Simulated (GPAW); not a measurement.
# Mn3Si (Fm-3m) in GPAW: equation of state with LDA

Aim: the equation of state of Mn3Si with LDA.

All numbers are computed with GPAW 26.7.0; they aren't measurements. Logs are shortened: lines on timing, memory, paths and dates and some standing lists are left out, and cuts for length are marked. The log counts tension as positive stress, the text compression.

## Step 1: The crystal as given

It takes space group Fm-3m (No. 225, cubic). Conventional cell: a = 5.722 Å, b = 5.722 Å, c = 5.722 Å, α = 90.00°, β = 90.00°, γ = 90.00°. Mn (site symmetry -43m) has 4 Mn at 2.48 Å and 4 Si at 2.48 Å as nearest neighbours. Mn (site symmetry m-3m) has 8 Mn at 2.48 Å as nearest neighbours. Si (site symmetry m-3m) is surrounded by 8 Mn at 2.48 Å.

## Step 2: Equation of state, LDA, collinear spin, ferromagnetic start

run.py

```python
from ase import Atoms
from ase.eos import EquationOfState
from ase.io import Trajectory
from ase.units import GPa
from gpaw import GPAW, PW

atoms = Atoms(['Mn', 'Mn', 'Mn', 'Si'],
              cell=[[0.0, 2.861, 2.861],
                    [2.861, 0.0, 2.861],
                    [2.861, 2.861, 0.0]],
              scaled_positions=[[0.75, 0.75, 0.75],
                                [0.25, 0.25, 0.25],
                                [0.5, 0.5, 0.5],
                                [0.0, 0.0, 0.0]],
              pbc=True)
atoms.set_initial_magnetic_moments([4.0, 4.0, 4.0, 0.0])

traj = Trajectory('eos.traj', 'w')
volumes, energies = [], []
for x in [0.94, 0.96, 0.98, 1.0, 1.02, 1.04, 1.06]:
    a = atoms.copy()
    a.set_cell(atoms.cell * x**(1 / 3), scale_atoms=True)
    calc = GPAW(mode=PW(600),
                xc='LDA',
                kpts={'size': (7, 7, 7), 'gamma': True},
                occupations={'name': 'fermi-dirac', 'width': 0.05},
                nbands=44,
                convergence={'density': 1e-05, 'energy': 1e-05},
                maxiter=150,
                txt=f'eos-{x:.2f}.txt')
    a.calc = calc
    energies.append(a.get_potential_energy(force_consistent=True))
    volumes.append(a.get_volume())
    p = -a.get_stress()[:3].mean() / GPa
    calc.write(f'eos-{x:.2f}.gpw')
    traj.write(a)
    print(f'{x:.2f} {volumes[-1]:10.4f} A^3 {energies[-1]:14.6f} eV {p:9.3f} GPa', flush=True)

v0, e0, B = EquationOfState(volumes, energies, eos='birchmurnaghan').fit()
print(f'V0 = {v0:.4f} A^3, E0 = {e0:.6f} eV, B0 = {B / GPa:.2f} GPa')
```

Potentials or basis: the program's PAW data sets (release 1.2.1) made for this functional, pw.

Command:

```sh
$ OMP_NUM_THREADS=1 python run.py
```

The program printed:

```text
__  _  _
 | _ |_)|_||  |
 |__||  | ||/\| - 26.7.0

Input parameters:
  mode=PW(ecut=600.0),
  convergence={'density': 1e-05, 'energy': 1e-05},
  kpts=MonkhorstPack(size=(7, 7, 7), gamma=True),
  maxiter=150,
  nbands=44,
  occupations=Occupations(name='fermi-dirac', width=0.05),
  xc=XC(name='LDA')

Diagonalizing LCAO Hamiltonian
Converting LCAO to pw mode

                    Mn

                Mn

           Mn

       Si

Atoms  # Å, Bohr magnetons
|   | symbol |        x |        y |        z |    initial magnetic moments |
|---|--------|----------|----------|----------|-----------------------------|
| 0 |     Mn | 4.203894 | 4.203894 | 4.203894 | ( 0.0000,  0.0000,  4.0000) |
| 1 |     Mn | 1.401298 | 1.401298 | 1.401298 | ( 0.0000,  0.0000,  4.0000) |
| 2 |     Mn | 2.802596 | 2.802596 | 2.802596 | ( 0.0000,  0.0000,  4.0000) |
| 3 |     Si | 0.000000 | 0.000000 | 0.000000 | ( 0.0000,  0.0000,  0.0000) |

Unit cell  # Å
| periodic |        x |        y |        z |  lengths |    angles |
|----------|----------|----------|----------|----------|-----------|
|      yes | 0.000000 | 2.802596 | 2.802596 | 3.963469 | 60.000000 |
|      yes | 2.802596 | 0.000000 | 2.802596 | 3.963469 | 60.000000 |
|      yes | 2.802596 | 2.802596 | 0.000000 | 3.963469 | 60.000000 |

Number of symmetries: 48
Symmetry operations  # r_c * U_cc + t_c -> r_c
|    | kind |            matrix            |
|----|------|------------------------------|
|  0 |  σ   |  1, 0, 0,  1, 0,-1,  1,-1, 0 |
|  1 |  C2  |  1, 0, 0,  1,-1, 0,  1, 0,-1 |
|  2 |  E   |  1, 0, 0,  0, 1, 0,  0, 0, 1 |
|  3 |  σ   |  1, 0, 0,  0, 0, 1,  0, 1, 0 |
|  4 |  C4  |  1, 0,-1,  1, 0, 0,  1,-1, 0 |
|  5 |  S6  |  1, 0,-1,  1,-1, 0,  1, 0, 0 |
|  6 |  σ   |  1, 0,-1,  0, 1,-1,  0, 0,-1 |
|  7 |  C3  |  1, 0,-1,  0, 0,-1,  0, 1,-1 |
|  8 |  S6  |  1,-1, 0,  1, 0, 0,  1, 0,-1 |
|  9 |  C4  |  1,-1, 0,  1, 0,-1,  1, 0, 0 |
| 10 |  C3  |  1,-1, 0,  0,-1, 1,  0,-1, 0 |
| 11 |  σ   |  1,-1, 0,  0,-1, 0,  0,-1, 1 |
| 12 |  σ   |  0, 1, 0,  1, 0, 0,  0, 0, 1 |
| 13 |  C4  |  0, 1, 0,  0, 1,-1, -1, 1, 0 |
| 14 |  C3  |  0, 1, 0,  0, 0, 1,  1, 0, 0 |
| 15 |  S6  |  0, 1, 0, -1, 1, 0,  0, 1,-1 |
| 16 |  C2  |  0, 1,-1,  1, 0,-1,  0, 0,-1 |
| 17 |  σ   |  0, 1,-1,  0, 1, 0, -1, 1, 0 |
| 18 |  S4  |  0, 1,-1,  0, 0,-1,  1, 0,-1 |
| 19 |  C4  |  0, 1,-1, -1, 1, 0,  0, 1, 0 |
| 20 |  C3  |  0, 0, 1,  1, 0, 0,  0, 1, 0 |
| 21 |  σ   |  0, 0, 1,  0, 1, 0,  1, 0, 0 |
| 22 |  S6  |  0, 0, 1,  0,-1, 1, -1, 0, 1 |
| 23 |  C4  |  0, 0, 1, -1, 0, 1,  0,-1, 1 |
| 24 |  S4  |  0, 0,-1,  1, 0,-1,  0, 1,-1 |
| 25 |  C3  |  0, 0,-1,  0, 1,-1,  1, 0,-1 |
| 26 |  C2  |  0, 0,-1,  0,-1, 0, -1, 0, 0 |
| 27 |  S6  |  0, 0,-1, -1, 0, 0,  0,-1, 0 |
| 28 |  S4  |  0,-1, 1,  1,-1, 0,  0,-1, 0 |
| 29 |  C4  |  0,-1, 1,  0, 0, 1, -1, 0, 1 |
| 30 |  C2  |  0,-1, 1,  0,-1, 0,  1,-1, 0 |
| 31 |  σ   |  0,-1, 1, -1, 0, 1,  0, 0, 1 |
| 32 |  C3  |  0,-1, 0,  1,-1, 0,  0,-1, 1 |
| 33 |  S6  |  0,-1, 0,  0, 0,-1, -1, 0, 0 |
| 34 |  S4  |  0,-1, 0,  0,-1, 1,  1,-1, 0 |
| 35 |  C2  |  0,-1, 0, -1, 0, 0,  0, 0,-1 |
| 36 |  C2  | -1, 1, 0,  0, 1, 0,  0, 1,-1 |
| 37 |  S6  | -1, 1, 0,  0, 1,-1,  0, 1, 0 |
| 38 |  S4  | -1, 1, 0, -1, 0, 1, -1, 0, 0 |
| 39 |  C3  | -1, 1, 0, -1, 0, 0, -1, 0, 1 |
| 40 |  S6  | -1, 0, 1,  0, 0, 1,  0,-1, 1 |
| 41 |  C2  | -1, 0, 1,  0,-1, 1,  0, 0, 1 |
| 42 |  C3  | -1, 0, 1, -1, 1, 0, -1, 0, 0 |
| 43 |  S4  | -1, 0, 1, -1, 0, 0, -1, 1, 0 |
| 44 |  C2  | -1, 0, 0,  0, 0,-1,  0,-1, 0 |
| 45 |  i   | -1, 0, 0,  0,-1, 0,  0, 0,-1 |
| 46 |  σ   | -1, 0, 0, -1, 1, 0, -1, 0, 1 |
| 47 |  C2  | -1, 0, 0, -1, 0, 1, -1, 1, 0 |

BZ-sampling:
  Number of BZ points: 343
  Number of IBZ points: 20

  Monkhorst-Pack size: [7, 7, 7]
  Monkhorst-Pack shift: [0, 0, 0]

K-points  # in reciprocal-cell coordinates
|     |                                coordinates |     weight |
|-----|--------------------------------------------|------------|
|   0 | (  0.00000000,   0.00000000,   0.00000000) | 0.00291545 |
|   1 | (  0.14285714,   0.14285714,   0.00000000) | 0.01749271 |
|   2 | (  0.14285714,   0.14285714,   0.14285714) | 0.02332362 |
|   3 | (  0.28571429,   0.14285714,   0.14285714) | 0.03498542 |
|   4 | (  0.28571429,   0.28571429,   0.00000000) | 0.01749271 |
|   5 | (  0.28571429,   0.28571429,   0.14285714) | 0.06997085 |
|   6 | (  0.28571429,   0.28571429,   0.28571429) | 0.02332362 |
|   7 | (  0.42857143,  -0.28571429,  -0.28571429) | 0.03498542 |
|   8 | (  0.42857143,   0.28571429,  -0.42857143) | 0.13994169 |
|   9 | (  0.42857143,   0.28571429,  -0.28571429) | 0.06997085 |
| ... |                                            |            |
|  19 | (  0.42857143,   0.42857143,   0.42857143) | 0.02332362 |

Plane wave coefficients: 1483
Cutoff: 600.0 eV

Spin-components: 2 (collinear spins)
Bands:           44
Projectors:      23
Spin-degeneracy: 1
Datatype:        complex128

Parallelization:
  kpt:    1
  domain: 1
  band:   1

Density:
  Valence electrons: 49.0
  Components: 2
  Grid points: [24 24 24]
  Charge: 0.0  # |e|

Potential:
  Grid points: [24 24 24]

species:
  Mn:
    name:    Manganese
    Z:       25.0
    valence: 15
    core:    10
    charge:  0.0  # [|e|]
    compensation charges:
      type: gauss
      rc: 0.38  # [Å]
      lmax: 2
    cutoffs:
      filter: 2.14  # [Å]
      core: 0.86  # [Å]
    projectors
    | kind |    occ | energy [eV] | rcut [Å] |
    |------|--------|-------------|----------|
    |   3s |  2.000 |     -85.387 |    1.275 |
    |   4s |  2.000 |      -5.282 |    1.275 |
    |   3p |  6.000 |     -54.493 |    1.281 |
    |   4p |  0.000 |      -1.471 |    1.281 |
    |   3d |  5.000 |      -7.009 |    1.138 |
    |    d |        |      20.203 |    1.138 |

    Using partial waves for Mn as LCAO basis

  Si:
    name:    Silicon
    Z:       14.0
    valence: 4
    core:    10
    charge:  0.0  # [|e|]
    compensation charges:
      type: gauss
      rc: 0.33  # [Å]
      lmax: 2
    cutoffs:
      filter: 1.86  # [Å]
      core: 2.06  # [Å]
    projectors
    | kind |    occ | energy [eV] | rcut [Å] |
    |------|--------|-------------|----------|
    |   3s |  2.000 |     -10.878 |    1.058 |
    |   3p |  2.000 |      -4.162 |    1.058 |
    |    s |        |      16.334 |    1.058 |
    |    p |        |      23.049 |    1.058 |
    |    d |        |       0.000 |    1.058 |

    Using partial waves for Si as LCAO basis

Reference energy: -102225.129105  # eV

eigensolver:
  PPCG
  Converge bands: occupied
  niter=2

density mixing:
  MSR1-Mixer
  Pratt-step length: 0.05
  Maximum mixing coefficient: 0.75
  Old densities: 10
  SVD Regularization: 0.005
  Good broyden scale: 1.0
  Trust region scale: 1.0
  Backstep threshold: 4.0
  History deletion threshold: 6.0
  Fourier metric: weight=20.0, sigma=0.015

occupation numbers:
  Fermi-Dirac:
    width: 0.0500  # eV

poisson solver:
  ecut: 4800.0  # eV

xc functional:
  name: None

convergence criteria:
- Maximum integral of absolute [dens]ity change: 1e-05 electrons / valence electron
- Maximum [total energy] change in last 3 cyles: 1e-05 eV / valence electron
- Maximum integral of absolute [eigenst]ate change: 4e-08 eV^2 / valence electron
maximum number of iterations: 150

SCF iterations
|iter     | |      energy | eigst |  dens |  magmom |
|---------|-|-------------|-------|-------|---------|
|iter:   1| |  -36.838507 | +0.55 |       | +12.0231|
|iter:   2| |  -37.035013 | -1.78 | -0.92 | +11.7935|
|iter:   3| |  -39.667108 | -1.73 | -0.95 |  +8.9893|
|iter:   4| |  -46.149172 | -1.41 | -0.99 |  +7.1522|
|iter:   5| |  -40.595970 | -1.16 | -0.54 |  +6.4245|
|iter:   6| |  -39.465042 | -1.53 | -0.93 |  +3.9403|
|iter:   7| |  -39.708856 | -3.01 | -1.39 |  +2.7429|
|iter:   8| |  -39.818662 | -2.76 | -1.44 |  +1.6635|
|iter:   9| |  -39.811054 | -3.66 | -1.66 |  +1.8454|
|iter:  10| |  -39.821271 | -4.16 | -2.08 |  +1.9677|
|iter:  11| |  -39.827978 | -4.10 | -2.06 |  +1.8499|
|iter:  12| |  -39.839136 | -4.12 | -2.18 |  +1.6617|
|iter:  13| |  -39.846480 | -4.17 | -2.20 |  +1.3879|
|iter:  14| |  -39.850053 | -4.12 | -2.52 |  +1.0530|
|iter:  15| |  -39.850235 | -4.62 | -2.66 |  +1.2091|
|iter:  16| |  -39.849486 | -5.50 | -3.28 |  +1.2521|
|iter:  17| |  -39.849996 | -6.00 | -3.26 |  +1.2154|
|iter:  18| |  -39.850175 | -6.64 | -3.78 |  +1.2004|
|iter:  19| |  -39.850215c| -7.87c| -4.27 |  +1.1961|
|iter:  20| |  -39.850228c| -7.90c| -4.75 |  +1.1950|
|iter:  21| |  -39.850229c| -8.85c| -5.47c|  +1.1950|

Converged in 21 steps
Energy contributions relative to reference atoms: (reference = -102225.129105)

Energy contributions:
  Kinetic:           2.182701
  Coulomb:          -0.150633
  Zero:              0.545618
  External:          0.000000
  Xc:              -42.408880
  Entropy:          -0.038069
  Spinorbit:         0.000000
  ----------------------------
  Free energy:     -39.869263
  Extrapolated:    -39.850229

dipole moment: (-12.152871, -12.152871, -12.152871)  # |e|*Ang

Total magnetic moment: (0.000000, 0.000000, 1.194981)

Local magnetic moments
|        x |        y |         z |
|----------|----------|-----------|
| 0.000000 | 0.000000 | -0.429818 |  # Mn   0
| 0.000000 | 0.000000 | -0.429818 |  # Mn   1
| 0.000000 | 0.000000 |  1.980059 |  # Mn   2
| 0.000000 | 0.000000 |  0.025437 |  # Si   3

Fermi level: 10.687
Eigenvalues  # (at kpt = [0.000, 0.000, 0.000])
| band index |      eig [eV] | occ [0-1] |      eig [eV] | occ [0-1] |
|------------|---------------|-----------|---------------|-----------|
|          0 |       -68.858 |     1.000 |       -67.719 |     1.000 |
|        ... |               |           |               |           |
|         13 |         6.617 |     1.000 |         6.621 |     1.000 |
|         14 |         6.617 |     1.000 |         6.621 |     1.000 |
|         15 |         6.770 |     1.000 |         6.621 |     1.000 |
|         16 |         6.770 |     1.000 |         7.037 |     1.000 |
|         17 |         6.770 |     1.000 |         7.037 |     1.000 |
|         18 |         8.091 |     1.000 |         9.076 |     1.000 |
[... 8 lines left out ...]
|         27 |        11.992 |     0.000 |        12.176 |     0.000 |
|         28 |        14.704 |     0.000 |        14.936 |     0.000 |
|        ... |               |           |               |           |
|         43 |        35.590 |     0.000 |        35.681 |     0.000 |

No gap
No difference between direct/indirect transitions

Stress tensor  # eV/Ang^3
|        x |        y |        z |
|----------|----------|----------|
| 0.078451 | 0.000000 | 0.000000 |
| 0.000000 | 0.078451 | 0.000000 |
| 0.000000 | 0.000000 | 0.078451 |

# Writing to eos-0.94.gpw (mode='')
```

Wall time 15 min (1 thread of Arm Neoverse V2, shared host); peak memory 0.32 GiB.

What came out:

```
Equilibrium volume : 10.41 Å³/atom (rough: see the caveat)
Bulk modulus       : 258 GPa (rough)
```

Energy against volume, from the lowest point:
| volume (Å³/atom) | energy (meV/atom) |
| --- | --- |
| 11.007 | 0.00 |
| 11.241 | 21.31 |
| 11.475 | 48.02 |
| 11.709 | 79.37 |
| 11.943 | 114.73 |
| 12.177 | 153.64 |
| 12.412 | 195.74 |

Caveat: the minimum lies near or beyond the end of the volumes run.
